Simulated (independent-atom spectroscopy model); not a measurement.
**Data sheet for Hg₅Pd₂ from an independent-atom model**

Density 14.877 g/cm³ (from a cell in the Crystallography Open Database); formula mass 1220 g/mol; mass fractions Hg 82.5 %, Pd 17.5 %.

**Electron backscattering and penetration.** Simulated by single-scattering Monte Carlo in a thick homogeneous target (6000 tracks per energy, so values carry statistical noise): Dirac partial-wave elastic cross sections of free atoms and continuous slowing down by the Joy-Luo formula, without straggling or secondary electrons. Tracks are followed down to 3 % of the beam energy or 100 eV, whichever is larger.

Beam tilt 30° from the normal.

```csv
beam (keV),backscatter coefficient,mean exit energy / beam energy,depth holding 99 % of tracks (nm),median deposition depth (nm),radius holding 90 % of exits (nm)
15,0.50,0.78,410,120,220
30,0.52,0.80,1200,340,640
50,0.53,0.80,2800,790,1500
```

**Microprobe k-ratios.** Simulated microprobe data: single-scattering Monte Carlo (8000 tracks, Dirac elastic cross sections, Joy-Luo stopping), k-ratios against notional pure-element standards, absorption on the way out, no fluorescence or Coster-Kronig feeding. H to Be give no line.

Beam 5 keV at normal incidence, take-off angle 40°.

```
 line  mass share (%)  k-ratio  k / mass fraction  escaping fraction  mean depth (nm)
Hg Mα            82.5    0.795               0.96               0.96               19
Pd Lα            17.5    0.202               1.15               0.94               15
```

Of two timed runs behind this (inputs of 14 atoms), the shorter took 0.13 s of wall time and the longer 2.2 s, on one thread of Intel Xeon at 2.6 GHz (Ice Lake). The hosts were shared with other jobs, which can slow a run.
